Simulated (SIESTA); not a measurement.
The system is TiO2 (Anatase).

```
CELL_PARAMETERS angstrom
-1.89210 1.89210 4.75730
1.89210 -1.89210 4.75730
1.89210 1.89210 -4.75730
ATOMIC_POSITIONS crystal
Ti 0.75000 0.25000 0.50000
Ti 0.00000 0.00000 0.00000
O 0.79190 0.79190 0.00000
O 0.54190 0.04190 0.50000
O 0.95810 0.45810 0.50000
O 0.20810 0.20810 0.00000
```

Base run:

| Quantity | Value |
| --- | --- |
| Program | SIESTA 5.4.2 |
| Functional | PBE |
| Potentials or basis | PseudoDojo 0.4 standard (PBE files) |
| Basis | DZDP (energy shift 0.005 Ry) |
| Grid cutoff | 800 Ry |
| Energy shift | 0.005 Ry |
| k mesh | 7 × 7 × 7 |
| Occupations | fermi-dirac, width 0.05 eV |
| Spin | no spin polarisation |

Its results: band gap on the k mesh 2.00 eV, indirect (least direct gap 2.32 eV); pressure 7.3 GPa; largest force 0.229 eV/Å.

Task: The run is repeated on the same cell with these changes: basis from DZDP (energy shift 0.005 Ry) to DZ (energy shift 0.05 Ry); energy shift from 0.005 Ry to 0.05 Ry. What comes out?

Result: Band gap on the k mesh 2.18 eV, indirect (least direct gap 2.40 eV); pressure -50.3 GPa; largest force 0.885 eV/Å.

Caveats: semicore shells carry a single zeta, which can move pressures by several GPa and volumes by a few percent; the basis of atomic orbitals isn't converged, which shifts pressures, moduli and gaps; the basis has no polarisation orbitals (some runs); the pressure on the cell as given is tens of GPa (some runs).

Run times: of two timed runs behind this (PBE band structure; inputs of 6 atoms), the shorter took 17 s of wall time and the longer 2 min, on one thread of Arm Neoverse V1 or Arm Neoverse V2. Launch command: `siesta < TiO2.fdf > TiO2.out 2>&1`. The hosts were shared with other jobs.
